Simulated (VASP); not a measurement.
Here is a VASP 6.6.1 calculation.

The input INCAR:

```
SYSTEM = Ni
PREC = Accurate ; ENCUT = 520
EDIFF = 1E-7 ; ISMEAR = -1
SIGMA = 0.05 ; LREAL = .False.
LASPH = .True. ; NELM = 100
ALGO = Normal ; ISIF = 2
LWAVE = .False. ; LCHARG = .True.
LMAXMIX = 4 ; LDAU = .True.
LDAUTYPE = 2 ; LDAUL = 2
LDAUU = 4 ; LDAUJ = 0
LDAUPRINT = 1 ; GGA = CA
LELF = .True. ; LVHAR = .True.
```

Contents of KPOINTS:

```
Automatic mesh
0
Gamma
  10 10 10
  0 0 0
```

POSCAR

```
Ni
1.0
    0.0000000000      1.7375729330      1.7375729330
    1.7375729330      0.0000000000      1.7375729330
    3.4751458660      3.4751458660      0.0000000000
Ni
2
Direct
    0.0000000000      0.0000000000      0.0000000000
    0.0000000000      0.0000000000      0.5000000000
```

Potentials or basis: VASP PAW LDA potentials, release 64 (Ni).

Run with:

```bash
$ cat potpaw_LDA.64/Ni/POTCAR > POTCAR
$ mpirun -np 1 vasp_std > vasp.out
```

Predict the pressure.

-22.4 GPa.

Estimate the band gap on the k mesh.

none (metal or under the smearing width).

Eigenvalues of the final occupation matrices:
| site | spin | trace | eigenvalues |
| --- | --- | --- | --- |
| site 1 d | 1 | 4.29 | 0.83 0.83 0.83 0.90 0.90 |
| site 1 d | 2 | 4.29 | 0.83 0.83 0.83 0.90 0.90 |
| site 2 d | 1 | 4.29 | 0.83 0.83 0.83 0.90 0.90 |
| site 2 d | 2 | 4.29 | 0.83 0.83 0.83 0.90 0.90 |

Caveat: the run breaks the cell's symmetry a little; the run has no spin polarisation; U without spin polarisation on a metal has little footing; the U is typed as a test and isn't derived for this compound. Spin polarisation is off, so any magnetic state and its effect on volume and gap are missing.

Time and hardware: the LDA+U single point behind this (2 atoms in its input) took 15 s of wall time on one MPI rank of Intel Xeon 6975P-C (Granite Rapids). The host was shared, so the time is rough.
